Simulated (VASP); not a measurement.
A run of VASP 6.6.1:

The input INCAR:

```
PREC = Accurate
ENCUT = 400
EDIFF = 1E-6
ISMEAR = 0
SIGMA = 0.02
LREAL = False
LASPH = True
NELM = 80
ALGO = Fast
ISIF = 2
LWAVE = False
LCHARG = True
GGA = PE
LELF = True
LVHAR = True
NBANDS = 21
```

Contents of KPOINTS:

```
Automatic mesh
0
Gamma
  4 4 3
```

The input POSCAR:

```
ZrH
1.0
    3.2427916985      0.0000000000      0.0000000000
    0.0000000000      3.2427916985      0.0000000000
    0.0000000000      0.0000000000      4.9480000000
Zr H
2 2
Direct
    0.5000000000      0.0000000000      0.5000000000
    0.0000000000      0.5000000000      0.0000000000
    0.0000000000      0.0000000000      0.2500000000
    0.0000000000      0.0000000000      0.7500000000
```

Potentials or basis: VASP PAW PBE potentials, release 64 (Zr_sv_GW, H_GW).

Run with:

```bash
$ cat potpaw_PBE.64/Zr_sv_GW/POTCAR potpaw_PBE.64/H_GW/POTCAR > POTCAR
$ mpirun -np 1 vasp_std > vasp.out
```

Hardware: 1 thread of Intel(R) Xeon(R) 6975P-C (Granite Rapids), with other jobs on the host.

Q: How long does it take, and how much memory?

A: It took 9.7 s on 1 thread of Intel(R) Xeon(R) 6975P-C (Granite Rapids), with other jobs on the host, peak memory 0.15 GiB. Counts: scf iterations 16, k points 12.
